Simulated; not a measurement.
# MnPd (P4/mmm): equation of state

Aim: energy against volume of MnPd in PBE, for its equilibrium volume and stiffness.

Everything below comes from runs of the program. Logs are shortened: lines on timing, memory, paths and dates and some standing lists are left out, and cuts for length are marked.

## Step 1: The crystal as given

The structure is tetragonal, space group P4/mmm (No. 123). Conventional cell: a = 2.877 Å, b = 2.877 Å, c = 3.585 Å, α = 90.00°, β = 90.00°, γ = 90.00°. Pd (site symmetry 4/mmm) is surrounded by 8 Mn at 2.71 Å and 4 Pd at 2.88 Å. Mn (site symmetry 4/mmm) has 8 Pd at 2.71 Å and 4 Mn at 2.88 Å as nearest neighbours.

## Step 2: Equation of state, PBE, collinear spin, ferromagnetic start

Potentials or basis: all-electron LAPW, scalar-relativistic.

This step only gathers the single runs of the series.

What came out:

```yaml
Equilibrium_volume: 15.16 Å³/atom
Bulk_modulus_at_fixed_shape_and_positions: 134 GPa
Pressure_derivative_of_the_bulk_modulus: 4.6
```

Energy against volume, from the lowest point:
```
volume (Å³/atom)  energy (meV/atom)
          13.947              47.46
          14.243              26.06
          14.540              11.46
          14.837               2.99
          15.133               0.00
          15.430               1.91
          15.727               8.20
```

Caveat: the cell was scaled at fixed shape and fractional positions, which overstates the stiffness of a crystal with free parameters, most of all of layers and chains.

The PBE equation of state behind this (2 atoms in its input) needed 5.2 min of wall time on 2 threads of Intel Xeon at 2.7 GHz. The host was shared, and the program was a development build.
